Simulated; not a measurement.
All numbers below come from DFT PBE+D3(BJ), scalar-relativistic, plane waves, PAW. All cells share a 420 eV cutoff and Γ-centred k meshes spaced at most about 0.3 Å⁻¹ (about 0.25 or finer for metals, 2π included). No spin polarisation.

Each guess is relaxed in cell and atoms at zero pressure, on a coarse mesh first where it starts far from rest and then on a converged one. The steps can't lower the symmetry of the start, but it can rise. Energies are static (0 K, no zero-point motion).

This guess for SnO₂ isn't its lowest structure:

```cif
data_structure
_symmetry_space_group_name_H-M 'P4/mmm'
_symmetry_Int_Tables_number 123
_cell_length_a 4.5759
_cell_length_b 4.5759
_cell_length_c 3.7800
_cell_angle_alpha 90.000
_cell_angle_beta 90.000
_cell_angle_gamma 90.000
_cell_volume 79.15
loop_
_atom_site_label
_atom_site_type_symbol
_atom_site_symmetry_multiplicity
_atom_site_Wyckoff_symbol
_atom_site_fract_x
_atom_site_fract_y
_atom_site_fract_z
_atom_site_occupancy
Sn1 Sn 1 a 0.00000 0.00000 0.00000 1
O1 O 2 f 0.00000 0.50000 0.00000 1
```

**Question.** What does it relax into?

**Answer.** P4/mmm at 26.4 Å³/atom → P4/mmm at 22.1 Å³/atom. Conventional cell: a = 3.937 Å, c = 4.274 Å. Sn has 4 O at 1.97 Å; around O lie 2 Sn at 1.97 Å.

```
CELL_PARAMETERS angstrom
3.93652 0.00000 0.00000
0.00000 3.93652 0.00000
0.00000 0.00000 4.27356
ATOMIC_POSITIONS crystal
Sn 0.00000 0.00000 0.00000
O 0.00000 0.50000 0.00000
O 0.50000 0.00000 0.00000
```

**Question.** How far does this end lie above the lowest form of SnO₂ relaxed in the same way, and what is that form?

**Answer.** It lies 1.02 eV/atom above the lowest of the 8 forms computed, a structure that the Crystallography Open Database (COD) lists, of the rutile type. Space group P4_2/mnm (No. 136), tetragonal, a = 4.794 Å, c = 3.230 Å. Around Sn lie 6 O at 2.08 Å; O is surrounded by 3 Sn at 2.08 Å. That form has 12.4 Å³/atom and a gap of 0.84 eV on its mesh; the guess's end has none. Counting O atoms around Sn (those within 1.25 times the shortest such distance or 1.15 times the sum of covalent radii), the guess's end has Sn 4 and the lowest form has Sn 6.

Kohn–Sham gaps at this level usually fall short of measured ones. The zero gap of P4/mmm may come from the functional, which often closes small gaps. Some candidate types were left out of the draw beforehand, so a known form may be missing.
